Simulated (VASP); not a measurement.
# BeSe in VASP: a series of runs

The runs below take BeSe through single point, with PBEsol.

All numbers are computed with VASP 6.6.1; they aren't measurements. Logs are shortened: lines on timing, memory, paths and dates and some standing lists are left out, and cuts for length are marked.

**1. Starting point**

The cell holds a wire with vacuum, 2 atoms: a = 10.800 Å, b = 9.300 Å, c = 2.118 Å, α = 90.00°, β = 90.00°, γ = 90.00°.

**2. Single point, PBEsol, collinear spin, typed start**

INCAR reads:

```
PREC = Accurate
ENCUT = 520
EDIFF = 1E-7
ISMEAR = 0
SIGMA = 0.05
LREAL = False
LASPH = True
NELM = 150
ALGO = Normal
ISIF = 2
LWAVE = False
LCHARG = True
ISPIN = 2
MAGMOM = 0.5 0.5
LORBIT = 11
GGA = PS
LELF = True
LVHAR = True
NBANDS = 15
```

KPOINTS reads:

```
regular mesh
0
Gamma
  1 1 30
```

POSCAR reads:

```
BeSe
1.0
   10.8000000000      0.0000000000      0.0000000000
    0.0000000000      9.3000000000      0.0000000000
    0.0000000000      0.0000000000      2.1183954663
Be Se
1 1
Direct
    0.4167297380      0.5000000000      0.0000000000
    0.5832702620      0.5000000000      0.5000000000
```

Potentials or basis: VASP PAW PBE potentials, release 64 (Be, Se).

Launch:

```bash
$ cat potpaw_PBE.64/Be/POTCAR potpaw_PBE.64/Se/POTCAR > POTCAR
$ mpirun -np 1 vasp_std > vasp.out
```

OUTCAR:

```text
PREC = Accurate
   ENCUT = 520
   EDIFF = 1E-7
   ISMEAR = 0
   LREAL = False
   LASPH = True
   NELM = 150
   ISIF = 2
   ISPIN = 2
   LORBIT = 11
   GGA = PS

 ion  position               nearest neighbor table
   1  0.417  0.500  0.000-   2 2.09   2 2.09
   2  0.583  0.500  0.500-   1 2.09   1 2.09

  LATTYP: Found a simple orthorhombic cell.
 ALAT       =     2.1183954663
 B/A-ratio  =     4.3901151357
 C/A-ratio  =     5.0981982221

  Lattice vectors:

 A1 = (   0.0000000000,   0.0000000000,  -2.1183954663)
 A2 = (   0.0000000000,   9.3000000000,   0.0000000000)
 A3 = (  10.8000000000,   0.0000000000,   0.0000000000)

Analysis of symmetry for initial positions (statically):
=====================================================================
 Subroutine PRICEL returns:
 Original cell was already a primitive cell.

 Routine SETGRP: Setting up the symmetry group for a
 simple orthorhombic supercell.

 Subroutine GETGRP returns: Found  4 space group operations
 (whereof  4 operations were pure point group operations)
 out of a pool of  8 trial point group operations.

The static configuration has the point symmetry C_2v.

Analysis of symmetry for dynamics (positions and initial velocities):
=====================================================================
 Subroutine PRICEL returns:
 Original cell was already a primitive cell.

 Routine SETGRP: Setting up the symmetry group for a
 simple orthorhombic supercell.

 Subroutine GETGRP returns: Found  4 space group operations
 (whereof  4 operations were pure point group operations)
 out of a pool of  8 trial point group operations.

The dynamic configuration has the point symmetry C_2v.

Analysis of structural, dynamic, and magnetic symmetry:
=====================================================================
 Subroutine PRICEL returns:
 Original cell was already a primitive cell.

 Routine SETGRP: Setting up the symmetry group for a
 simple orthorhombic supercell.

 Subroutine GETGRP returns: Found  4 space group operations
 (whereof  4 operations were pure point group operations)
 out of a pool of  8 trial point group operations.

The overall configuration has the point symmetry C_2v.

 Subroutine INISYM returns: Found  4 space group operations
 (whereof  4 operations are pure point group operations),
 and found     1 'primitive' translations

----------------------------------------------------------------------------------------

                                     Primitive cell

  volume of cell :     212.7716

  direct lattice vectors                    reciprocal lattice vectors
    10.800000000  0.000000000  0.000000000     0.092592593  0.000000000  0.000000000
     0.000000000  9.300000000  0.000000000     0.000000000  0.107526882  0.000000000
     0.000000000  0.000000000  2.118395466     0.000000000  0.000000000  0.472055391

  length of vectors
    10.800000000  9.300000000  2.118395466     0.092592593  0.107526882  0.472055391

  position of ions in fractional coordinates (direct lattice)
     0.416729738  0.500000000  0.000000000
     0.583270262  0.500000000  0.500000000

  ion indices of the primitive-cell ions
   primitive index   ion index
                 1           1
                 2           2

----------------------------------------------------------------------------------------

 KPOINTS: regular mesh

Automatic generation of k-mesh.
 Grid dimensions read from file:
 generate k-points for:    1    1   30

 Generating k-lattice:

  Cartesian coordinates                     Fractional coordinates (reciprocal lattice)
     0.092592593  0.000000000  0.000000000     1.000000000  0.000000000  0.000000000
     0.000000000  0.107526882  0.000000000     0.000000000  1.000000000  0.000000000
     0.000000000  0.000000000  0.015735180     0.000000000  0.000000000  0.033333333

  Length of vectors
     0.092592593  0.107526882  0.015735180

  Shift w.r.t. Gamma in fractional coordinates (k-lattice)
     0.000000000  0.000000000  0.000000000

 Subroutine IBZKPT returns following result:
 ===========================================

 Found     16 irreducible k-points:

 Following reciprocal coordinates:
            Coordinates               Weight
  0.000000  0.000000  0.000000      1.000000
  0.000000  0.000000  0.033333      2.000000
  0.000000  0.000000  0.066667      2.000000
  0.000000  0.000000  0.100000      2.000000
  0.000000  0.000000  0.133333      2.000000
  0.000000  0.000000  0.166667      2.000000
[... 8 lines left out ...]
  0.000000  0.000000  0.466667      2.000000
  0.000000  0.000000  0.500000      1.000000
   k-points           NKPTS =     16   k-points in BZ     NKDIM =     16   number of bands    NBANDS=     15
   number of dos      NEDOS =    301   number of ions     NIONS =      2
   total plane-waves  NPLWV =  89600
   dimension x,y,z NGX =    80 NGY =   70 NGZ =   16
   dimension x,y,z NGXF=   160 NGYF=  140 NGZF=   32
   ions per type =               1   1
   NGX,Y,Z   is equivalent  to a cutoff of  12.31, 12.51, 12.56 a.u.
   NGXF,Y,Z  is equivalent  to a cutoff of  24.63, 25.03, 25.11 a.u.
 SYSTEM =  unknown system
   PREC   = accura    normal or accurate (medium, high low for compatibility)
   ISTART =      0    job   : 0-new  1-cont  2-samecut
   ICHARG =      2    charge: 1-file 2-atom 10-const
   ISPIN  =      2    spin polarized calculation?
   LNONCOLLINEAR =      F non collinear calculations
   LSORBIT =      F    spin-orbit coupling
   LASPH  =      T    aspherical Exc in radial PAW
   ENCUT  =  520.0 eV  38.22 Ry    6.18 a.u.  20.08 17.29  3.94*2*pi/ulx,y,z
   NELM   =    150;   NELMIN=  2; NELMDL= -5     # of ELM steps
   EDIFF  = 0.1E-06   stopping-criterion for ELM
   LREAL  =      F    real-space projection
   EDIFFG = 0.1E-05   stopping-criterion for IOM
   NSW    =      0    number of steps for IOM
   IBRION =     -1    ionic relax: 0-MD 1-quasi-New 2-CG
[... 14 lines left out ...]
     AMIX     =   0.40;   BMIX     =  1.00
     AMIX_MAG =   1.60;   BMIX_MAG =  1.00
  volume/ion in A,a.u.               =     106.39       717.93
  Fermi-wavevector in a.u.,A,eV,Ry     =   0.548446  1.036412  4.092532  0.300793
  Thomas-Fermi vector in A             =   1.579140
   LORBIT       =     11    0 simple, 1 ext, 2 COOP (PROOUT), +10 PAW based schemes
   GGA     = PS    functional components
   LHFCALC =     F    Hartree Fock is set to
   AEXX    =    0.0000 exact exchange contribution
   IVDW    =     0    specifies the selected vdW correction
   LEPSILON=     F    determine dielectric tensor
   LRPA    =     F    only Hartree local field effects (RPA)
 spin polarized calculation
 Gauss-broadening in eV      SIGMA  =   0.05
  energy-cutoff  :      520.00
  volume of cell :      212.77
 maximum number of plane-waves:      5794
   NGX = 41   NGY = 35   NGZ =  7

 number of electron       7.9999998 magnetization       0.0231864

 Free energy of the ion-electron system (eV)
  ---------------------------------------------------
  ext. energy  EPLUGINS =         0.00000000
  ---------------------------------------------------
  free energy    TOTEN  =        -4.67505007 eV

  energy without entropy =       -4.67266999  energy(sigma->0) =       -4.67386003

 E-fermi :  -2.1937     XC(G=0):  -2.5258

 val. band max:       -2.1963389212   @ k =   0.0000   0.0000   0.2667
 cond. band min:      -2.1732161057   @ k =   0.0000   0.0000   0.5000
 fundamental gap:      0.0231228155
 Fermi energy:        -2.1937200786

 spin component 1

 k-point     1 :       0.0000    0.0000    0.0000
  band No.  band energies     occupation
      1     -21.1501      1.00000
      2     -10.5022      1.00000
      3      -8.6734      1.00000
      4      -4.7128      1.00000
      5      -2.0695      0.00022
      6       0.2343      0.00000
      7       1.0449      0.00000
      8       1.3711      0.00000
      9       1.9596      0.00000
     10       2.5492      0.00000
     11       3.1096      0.00000
     12       3.4084      0.00000
     13       3.8554      0.00000
     14       3.8579      0.00000
     15       4.9151      0.00000
[... 253 lines left out ...]
 k-point    16 :       0.0000    0.0000    0.5000
  band No.  band energies     occupation
      1     -13.0267      1.00000
      2     -12.9608      1.00000
      3      -5.4231      1.00000
      4      -2.1732      0.28098
      5       0.3028      0.00000
      6       1.3185      0.00000
      7       1.7004      0.00000
      8       3.4494      0.00000
      9       5.8596      0.00000
     10       7.2893      0.00000
     11       8.0523      0.00000
     12       8.2976      0.00000
     13       9.2055      0.00000
     14       9.6710      0.00000
     15       9.6889      0.00000
 Fermi energy:        -2.1937200786

 spin component 2

 k-point     1 :       0.0000    0.0000    0.0000
  band No.  band energies     occupation
      1     -21.1415      1.00000
      2     -10.4957      1.00000
      3      -8.6651      1.00000
      4      -4.6801      1.00000
      5      -2.0544      0.00004
      6       0.2310      0.00000
      7       1.0486      0.00000
      8       1.3550      0.00000
      9       1.9536      0.00000
     10       2.5378      0.00000
     11       3.0397      0.00000
     12       3.4085      0.00000
     13       3.8268      0.00000
     14       3.8485      0.00000
     15       4.9054      0.00000
[... 253 lines left out ...]
 k-point    16 :       0.0000    0.0000    0.5000
  band No.  band energies     occupation
      1     -13.0193      1.00000
      2     -12.9510      1.00000
      3      -5.4149      1.00000
      4      -2.1626      0.18930
      5       0.3088      0.00000
      6       1.3389      0.00000
      7       1.7080      0.00000
      8       3.4889      0.00000
      9       5.8738      0.00000
     10       7.3004      0.00000
     11       8.0536      0.00000
     12       8.3010      0.00000
     13       9.2043      0.00000
     14       9.6612      0.00000
     15       9.7123      0.00000

------------------------ aborting loop because EDIFF is reached ----------------------------------------

  FORCE on cell =-STRESS in cart. coord.  units (eV):
  Direction    XX          YY          ZZ          XY          YZ          ZX
  --------------------------------------------------------------------------------------
  -------------------------------------------------------------------------------------
  Total        2.3447662     -0.0049072     18.8112444      0.0000000      0.0000000      0.0000000
  in kB       17.6561653     -0.0369512    141.6492785      0.0000000      0.0000000      0.0000000
  external PRESSURE =      53.0894975 kB  Pullay stress =       0.0000000 kB

 VOLUME and BASIS-vectors are now :
 -----------------------------------------------------------------------------
  energy-cutoff  :      520.00
  volume of cell :      212.77
      direct lattice vectors                 reciprocal lattice vectors
    10.800000000  0.000000000  0.000000000     0.092592593  0.000000000  0.000000000
     0.000000000  9.300000000  0.000000000     0.000000000  0.107526882  0.000000000
     0.000000000  0.000000000  2.118395466     0.000000000  0.000000000  0.472055391

 POSITION                                       TOTAL-FORCE (eV/Angst)
 -----------------------------------------------------------------------------------
      4.50068      4.65000      0.00000        -1.316381      0.000000      0.000000
      6.29932      4.65000      1.05920         1.316381      0.000000      0.000000
 -----------------------------------------------------------------------------------
    total drift:                               -0.000060      0.000000     -0.000000

  FREE ENERGIE OF THE ION-ELECTRON SYSTEM (eV)
  ---------------------------------------------------
  free  energy   TOTEN  =        -4.6750500729 eV

  energy  without entropy=       -4.6726699891  energy(sigma->0) =       -4.67386003

 total charge

# of ion       s       p       d       tot
------------------------------------------
    1        0.460   0.597   0.000   1.057
    2        1.506   2.512   0.180   4.197
--------------------------------------------------
tot          1.965   3.109   0.180   5.254

 magnetization (x)

# of ion       s       p       d       tot
------------------------------------------
    1        0.003   0.002   0.000   0.005
    2        0.002   0.006   0.000   0.008
--------------------------------------------------
tot          0.004   0.008   0.000   0.013
```

Wall time 82 s (1 thread of AMD EPYC 9R45 (Zen 5), shared host); peak memory 0.34 GiB.

Results:

| Quantity | Value |
| --- | --- |
| Free energy | -4.6751 eV |
| Largest force | 1.316 eV/Å |
| Band gap on the k mesh | none (metal or under the smearing width) |
| Net moment | 0.02 μB per cell |
| Valence electrons inside the program's atomic spheres | Be 1.06; Se 4.20 |

Forces in eV/Å, atoms in the order of the input:
```
Be  -1.316  0.000  0.000
Se   1.316  0.000  0.000
```

Caveat: the PAW data sets were made with another functional, which shifts forces and pressure a little.

**3. Single point, PBEsol**

This run uses another cell than the first one, of 16.29 Å³/atom, 0.153 times its volume.

INCAR reads:

```
ALGO     = Normal         # electronic algorithm
EDIFF    = 1E-6           # SCF threshold, eV
ENCUT    = 520            # plane-wave cutoff, eV
GGA      = PS             # functional
ISIF     = 2              # what is computed and relaxed
ISMEAR   = 0              # smearing method
LASPH    = T              # aspherical terms in the spheres
LCHARG   = T              # write CHGCAR
LELF     = T              # ELF
LREAL    = F              # projectors in reciprocal space
LVHAR    = T            
LWAVE    = F              # write WAVECAR
NBANDS   = 11             # bands
NELM     = 80             # most SCF steps
PREC     = Accurate       # precision mode
SIGMA    = 0.1            # smearing width, eV
```

KPOINTS reads:

```
k-points
0
Gamma
  6 6 6
```

POSCAR reads:

```
BeSe
1.0
    0.0000000000      2.5350000000      2.5350000000
    2.5350000000      0.0000000000      2.5350000000
    2.5350000000      2.5350000000      0.0000000000
Be Se
1 1
Direct
    0.0000000000      0.0000000000      0.0000000000
    0.7500000000      0.7500000000      0.7500000000
```

Potentials or basis: VASP PAW PBE potentials, release 64 (Be, Se).

Launch:

```bash
$ cat potpaw_PBE.64/Be/POTCAR potpaw_PBE.64/Se/POTCAR > POTCAR
$ mpirun -np 1 vasp_std > vasp.out
```

Wall time 9.3 s (1 thread of Intel Xeon Platinum 8259CL at 2.50GHz (Skylake/Cascade Lake), shared host); peak memory 0.15 GiB.

It converged, with:

```
Free energy            : -9.4323 eV
Pressure               : 3.3 GPa
Band gap on the k mesh : 2.37 eV, indirect (least direct gap 4.55 eV)
```

Levels at points of the mesh, in eV from the valence-band top:
| k point | band 2 | band 3 | band 4 | band 5 | band 6 | band 7 |
| --- | --- | --- | --- | --- | --- | --- |
| (0.00, 0.00, 0.00) | 0.00 | 0.00 | 0.00 | 4.55 | 4.96 | 4.96 |
| (0.50, 0.00, 0.00) | -6.05 | -1.15 | -1.15 | 4.41 | 5.91 | 5.91 |
| (0.50, 0.50, 0.00) | -5.34 | -2.84 | -2.84 | 2.37 | 4.09 | 12.04 |

Caveat: the PAW data sets were made with another functional, which shifts forces and pressure a little.
